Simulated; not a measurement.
This is a one-shot G0W0 calculation with the program on a 4-atom cell of AlGaN2 (P3m1) from a materials database; the level of theory is G0W0@r2SCAN with 301 empty bands, a screening cutoff of 210 eV and a 6×6×4 mesh. Cell and atoms come from a relaxation with r2SCAN.

Input (YAML):
```yaml
crystal:
  lattice:
    - [3.1434241443, 0.0, 0.0]
    - [-1.5717120722, 2.7222851639, 0.0]
    - [0.0, 0.0, 5.0929817102]
  atoms:
    - { symbol: Al, position: [0.0, 0.0, 0.9993285622] }
    - { symbol: Ga, position: [0.6666666667, 0.3333333333, 0.4973266708] }
    - { symbol: "N", position: [0.6666666667, 0.3333333333, 0.1121797162] }
    - { symbol: "N", position: [0.0, 0.0, 0.6275650607] }
kpoints:
  mp_grid: { grid: [6, 6, 4] }
hamiltonian:
  xc: r2scan
scf:
  occupations: { method: fixed }
gw:
  n_empty_bands: 301
  ecut_chi: 210
  qp_bands: [v2, c2]
  qp_kpoints: band_edges
  screening: { model: contour_deformation }
```

Run as `dft run input.yaml --threads 2 --pin off --max-ram 3686MiB --backend cpu --events-out ev --progress --plain --runs-dir out`. It took 16 min on 2 threads of Arm Neoverse V1, with other jobs on the host; peak host memory 0.92 GiB.

**Question.** What will the output look like, and what does it show?

**Answer.** Main lines of the log:
```
Pseudopotential: Al, paw, valence charge 3, recommended cutoff 500 eV (meta_gga)
Pseudopotential: Ga, paw, valence charge 13, recommended cutoff 500 eV (meta_gga)
Pseudopotential: N, paw, valence charge 5, recommended cutoff 500 eV (meta_gga)
Functional definition: r2SCAN
Crystal: 4 atoms, lattice volume = 43.582 Å³
Basis set: ecut = 500 eV, 1099 PW (Γ)
Bands: 17, of which v1, the nominal top of the filled ones, is band 13 counted from 1 (12 counted from 0)
Symmetry: 6 space group operations
Space group: P3m1 (ITA 156)
k-points: 24 of 144 (time reversal used)
SCF iter   1: HF=-5104.739416 eV  Δρ=9.97e-3  dr2=2.64e-2
preconditioner: auto → none  [insulator: Δε(μ)=3.365 eV  ℏωp=28.7 eV]
SCF iter   2: HF=-5104.839276 eV  Δρ=4.53e-3  dr2=5.57e-3
SCF iter   3: HF=-5104.838932 eV  Δρ=2.81e-3  dr2=1.38e-3
SCF iter   4: HF=-5104.838846 eV  Δρ=6.09e-4  dr2=1.57e-4
SCF iter   5: HF=-5104.838825 eV  Δρ=1.70e-4  dr2=1.21e-5
SCF iter   6: HF=-5104.838823 eV  Δρ=5.54e-5  dr2=9.18e-7
SCF iter   7: HF=-5104.838823 eV  Δρ=2.39e-5  dr2=1.60e-7
SCF iter   8: HF=-5104.838823 eV  Δρ=3.79e-6  dr2=2.13e-9
SCF 1 converged in 8 iterations: F = -5104.838823 eV  dr2 = 2.13e-9
SCF converged after 8 iterations
Free energy (F): -5104.838823 eV
Fermi energy:    8.317764 eV
--- Band table (eV; the first three rows and the last of 24) ---
  k-point 0: bands = […, 1.6104, 7.1489, 7.1489, 8.1906, 8.3178, 8.3178, 11.7118, 14.5703, 18.8758, 19.6506]
  k-point 1: bands = […, 2.4922, 6.9132, 7.2349, 7.2349, 8.2248, 8.2248, 12.7486, 14.6777, 18.4945, 19.6013]
  k-point 2: bands = […, 4.0141, 5.1777, 7.3413, 7.3413, 8.1113, 8.1113, 13.8037, 14.6378, 18.1137, 18.8167]
  k-point 23: bands = […, 2.1587, 3.2778, 4.0394, 4.2883, 6.9579, 7.1887, 15.5622, 15.9125, 16.2931, 16.6082]
--- G₀W₀: contour deformation, 6 samples at zero and on the imaginary axis and 2 off it, 144 q-points, 301 empty bands' worth ---
    ik  band        ε_KS         Σx   Σc(E_QP)       V_xc       Z   E_QP_lin       E_QP  E_QP is
     0    12      8.3178   -23.4017     2.7792   -19.8914  0.7900     7.5822     7.5867  root
     0    13      8.3178   -23.4017     2.7792   -19.8914  0.7900     7.5822     7.5867  root
     0    14     11.7118   -10.5871    -3.9915   -15.0144  0.8229    12.1487    12.1476  root
     0    15     14.5703    -8.6433    -4.4685   -13.5278  0.8294    14.9875    14.9863  root
     1    12      8.2248   -23.4216     2.8041   -19.8792  0.7897     7.4818     7.4865  root
     1    13      8.2248   -23.4216     2.8041   -19.8792  0.7897     7.4818     7.4865  root
     1    14     12.7486   -11.0207    -4.0787   -15.5833  0.8167    13.2340    13.2325  root
     1    15     14.6777    -8.7235    -4.4841   -13.6484  0.8254    15.1200    15.1185  root
     2    12      8.1113   -23.4794     2.8295   -19.9059  0.7893     7.3625     7.3673  root
     2    13      8.1113   -23.4794     2.8295   -19.9059  0.7893     7.3625     7.3673  root
     2    14     13.8037   -10.6706    -4.5245   -15.7345  0.8146    14.3453    14.3432  root
     2    15     14.6378    -9.0943    -4.3863   -13.9636  0.8161    15.1226    15.1207  root
     3    12      7.9925   -22.6837     2.8193   -19.0918  0.7888     7.2146     7.2199  root
     3    13      8.0743   -23.0974     2.8319   -19.5062  0.7893     7.3099     7.3150  root
     3    14     13.1351   -10.9165    -4.1207   -15.5437  0.8146    13.6433    13.6416  root
     3    15     15.7014    -8.7862    -4.6479   -13.9051  0.8224    16.1742    16.1724  root
     4    12      7.7021   -22.6731     2.8870   -18.9836  0.7884     6.8936     6.8996  root
     4    13      7.8912   -22.9879     2.8608   -19.3543  0.7889     7.1131     7.1185  root
     4    14     13.6937   -10.5952    -4.2874   -15.4034  0.8128    14.2165    14.2145  root
     4    15     15.7925    -8.9257    -4.6843   -14.0960  0.8182    16.2804    16.2784  root
     6    12      7.5755   -22.4133     2.8992   -18.6990  0.7881     6.7541     6.7604  root
     6    13      7.9322   -23.0857     2.8623   -19.4520  0.7890     7.1554     7.1608  root
     6    14     13.6541   -10.5411    -4.2671   -15.3277  0.8131    14.1755    14.1736  root
     6    15     15.7458    -8.9132    -4.7000   -14.1053  0.8165    16.2400    16.2380  root
     7    12      7.1522   -21.8844     2.9443   -18.0920  0.7867     6.2971     6.3042  root
     7    13      7.6222   -22.6589     2.9337   -18.9171  0.7879     6.8080     6.8141  root
     7    14     14.4525    -8.8757    -4.4336   -13.7214  0.8220    14.8658    14.8645  root
     7    15     15.1725    -7.6670    -4.5213   -12.5970  0.8232    15.5826    15.5812  root
     8    12      7.3240   -22.3628     2.9660   -18.5653  0.7867     6.4860     6.4926  root
     8    13      7.3571   -22.4471     2.9760   -18.6418  0.7871     6.5212     6.5278  root
     8    14     13.7642    -7.6055    -4.3088   -12.2317  0.8318    14.0823    14.0816  root
     8    15     15.3629    -8.0819    -4.4561   -12.8998  0.8237    15.7257    15.7246  root
     9    12      6.6312   -21.5787     3.1639   -17.4812  0.7843     5.6884     5.6976  root
     9    13      6.9501   -22.4088     3.0351   -18.5331  0.7856     6.1023     6.1095  root
     9    14     14.0865    -7.8222    -4.3411   -12.5159  0.8275    14.4400    14.4391  root
     9    15     14.4175    -8.2370    -4.2773   -12.8571  0.8276    14.7612    14.7603  root
  […]
```
Only the leading digits can be foreseen; the rest is this run's record.

The rows of the band table are 0: (0, 0, 0) = Γ, 1: (0, 0, 1/4), 2: (0, 0, -1/2), 23: (1/3, 1/3, -1/2).

The points are ik 0 = (0, 0, 0) (Γ), ik 1 = (0, 0, 1/4), ik 2 = (0, 0, -1/2), ik 3 = (0, 1/6, 0), ik 4 = (0, 1/6, 1/4), ik 6 = (0, 1/6, -1/4), ik 7 = (0, 1/3, 0), ik 8 = (0, 1/3, 1/4), ik 9 = (0, 1/3, -1/2), ik 10 = (0, 1/3, -1/4), ik 11 = (0, -1/2, 0), ik 12 = (0, -1/2, 1/4); band 13 is the last filled one.

The quasiparticle gap on this mesh is 4.56 eV (direct at Γ), against 3.39 eV from r2SCAN: +1.17 eV. Renormalisation factors Z lie between 0.77 and 0.84. G0W0 values are finite-basis, finite-mesh values.

Calculated for a static, non-magnetic cell.

With a shallow d shell on the cation, G0W0 converges slowly in bands and cutoff, so these values are in doubt.
